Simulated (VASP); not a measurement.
# GaS: molecular dynamics with a thermostat

GaS, P6_3/mmc (no. 194), 8 atoms in the cell. PBE, molecular dynamics; PAW potentials Ga, S (PBE set).

Ensemble: Nose-Hoover chain; Target temperature (K): 600.

## Input

INCAR:
```
ALGO = Normal
EDIFF = 1E-6
ENCUT = 260
GGA = PE
IBRION = 0
ISIF = 2
ISMEAR = 0
ISYM = 0
KPAR = 2
LASPH = T
LCHARG = F
LREAL = Auto
LWAVE = F
MDALGO = 4
NELM = 60
NELMIN = 4
NHC_NCHAINS = 3
NHC_PERIOD = 30
NSW = 60
POTIM = 2.0
PREC = Normal
RANDOM_SEED = 155800 0 0
SIGMA = 0.05
TEBEG = 600
```

KPOINTS:
```
k-points
0
Gamma
  3 3 1
```

POSCAR:
```
GaS
1.0
    3.5850000000      0.0000000000      0.0000000000
   -1.7925000000      3.1047010726      0.0000000000
    0.0000000000      0.0000000000     15.5000000000
Ga S
4 4
Direct
    0.6666666667      0.3333333333      0.8300000000
    0.3333333333      0.6666666667      0.3300000000
    0.6666666667      0.3333333333      0.6700000000
    0.3333333333      0.6666666667      0.1700000000
    0.6666666667      0.3333333333      0.4000000000
    0.3333333333      0.6666666667      0.9000000000
    0.6666666667      0.3333333333      0.1000000000
    0.3333333333      0.6666666667      0.6000000000
```

Commands:
```
cat potpaw_PBE.64/Ga/POTCAR potpaw_PBE.64/S/POTCAR > POTCAR
mpirun -np 2 vasp_std > vasp.out
```

## Result

- Mean temperature (K): 469
- Standard error of the mean temperature (K): 46.5
- Relative fluctuation of the kinetic energy: 0.254
- Canonical value of that fluctuation: 0.309
- Rise of the mean potential energy above the start (meV/atom): 34.2
- Electronic steps per ionic step after the first: 4.1

Course of the run:

| Time (fs) | Temperature (K) | Potential energy less the first (meV/atom) |
|---|---|---|
| 2 | 602 | 0.0 |
| 12 | 520 | 9.4 |
| 20 | 374 | 26.2 |
| 30 | 287 | 37.0 |
| 38 | 360 | 30.4 |
| 48 | 522 | 16.0 |
| 56 | 575 | 14.8 |
| 66 | 484 | 31.7 |
| 74 | 360 | 50.4 |
| 84 | 305 | 61.9 |
| 92 | 418 | 54.4 |
| 102 | 634 | 39.0 |
| 110 | 666 | 42.6 |
| 120 | 493 | 67.7 |

REPORT:
```
MDALGO =   4
           NHC_NCHAINS =   3
            NHC_PERIOD =    30
            NHC_NRESPA =    1
                NHC_NS =  1
               SCALING =       0
                 CNEXP =     9.000   14.000
           RANDOM_SEED =            155800                0                0

   original number of atomic DOF:         21
   number of independent constraints:      0
   number of active DOF:                  21

========================================
         MD step No.       1
========================================

  Atomic velocities initialized by STEP_tb

  >Nose-Hoover_chains
                       xs       vs(fs^-1)
   nhc_s>   0.57450000E-06   0.11488796E-05
   nhc_s>  -0.13889371E-03  -0.27779706E-03
   nhc_s>  -0.13888889E-03  -0.27773919E-03

  >Energies
                    E_tot             E_pot             E_kin               EPS                ES
   e_b>   -0.31851239E+02   -0.32396380E+02    0.54514023E+00    0.14363891E-04   -0.13738772E-04

  >Temperature
               T_sim     T_inst
   tmprt>    600.000    602.481

           RANDOM_SEED =            155800               48                0

[... steps left out ...]

========================================
         MD step No.      60
========================================

  >Nose-Hoover_chains
                       xs       vs(fs^-1)
   nhc_s>  -0.52418100E+00  -0.34383938E-02
   nhc_s>   0.46697072E+00   0.39802126E-01
   nhc_s>  -0.13053221E+01   0.20196778E-02

  >Energies
                    E_tot             E_pot             E_kin               EPS                ES
   e_b>   -0.31850096E+02   -0.31854460E+02    0.44593617E+00    0.17092472E+00   -0.61249719E+00

  >Temperature
               T_sim     T_inst
   tmprt>    600.000    492.842

           RANDOM_SEED =            155800               48                0
```

OSZICAR:
```
N       E                     dE             d eps       ncg     rms          rms(c)
DAV:   1     0.120042836302E+03    0.12004E+03   -0.97800E+03   230   0.747E+02
DAV:   2    -0.240072055419E+02   -0.14405E+03   -0.13939E+03   325   0.167E+02
DAV:   3    -0.334053419337E+02   -0.93981E+01   -0.93488E+01   300   0.486E+01
DAV:   4    -0.335647835368E+02   -0.15944E+00   -0.15929E+00   303   0.726E+00
DAV:   5    -0.335678109704E+02   -0.30274E-02   -0.30267E-02   293   0.946E-01    0.138E+01
DAV:   6    -0.325311142408E+02    0.10367E+01   -0.23518E+00   251   0.638E+00    0.967E+00
DAV:   7    -0.324133213885E+02    0.11779E+00   -0.99907E-01   293   0.438E+00    0.178E+00
DAV:   8    -0.323939328300E+02    0.19389E-01   -0.12395E-01   272   0.167E+00    0.873E-01
DAV:   9    -0.323961202310E+02   -0.21874E-02   -0.12647E-02   286   0.578E-01    0.222E-01
DAV:  10    -0.323960925740E+02    0.27657E-04   -0.22090E-03   286   0.217E-01    0.200E-01
DAV:  11    -0.323963594399E+02   -0.26687E-03   -0.55452E-04   286   0.133E-01    0.476E-02
DAV:  12    -0.323963706738E+02   -0.11234E-04   -0.11441E-04   302   0.470E-02    0.428E-02
[... left out ...]
     58 T=   578. E= -.31846364E+02 F= -.31945587E+02 E0= -.31945587E+02  EK= 0.52662E+00 SP= -.60E+00 SK= 0.18E+00
     59 T=   536. E= -.31846755E+02 F= -.31900329E+02 E0= -.31900329E+02  EK= 0.48856E+00 SP= -.61E+00 SK= 0.17E+00
[... last step whole ...]
       N       E                     dE             d eps       ncg     rms          rms(c)
DAV:   1    -0.318544172715E+02    0.45912E-01   -0.37110E-03   344   0.130E+00    0.212E-02
DAV:   2    -0.318544593218E+02   -0.42050E-04   -0.43581E-04   258   0.844E-02    0.189E-02
DAV:   3    -0.318544598623E+02   -0.54046E-06   -0.85614E-06   276   0.143E-02    0.119E-02
DAV:   4    -0.318544597213E+02    0.14096E-06   -0.50457E-07   200   0.356E-03
     60 T=   493. E= -.31847058E+02 F= -.31854460E+02 E0= -.31854460E+02  EK= 0.44897E+00 SP= -.61E+00 SK= 0.17E+00
```

Limits: 120 fs of 8 atoms are too short for converged averages; the cell is only 3.1 Å across, so each atom moves in step with near copies of itself.

VASP 6.6.1 took 126 s on 2 cores (AMD EPYC 7R13 (Zen 3)), a shared host.
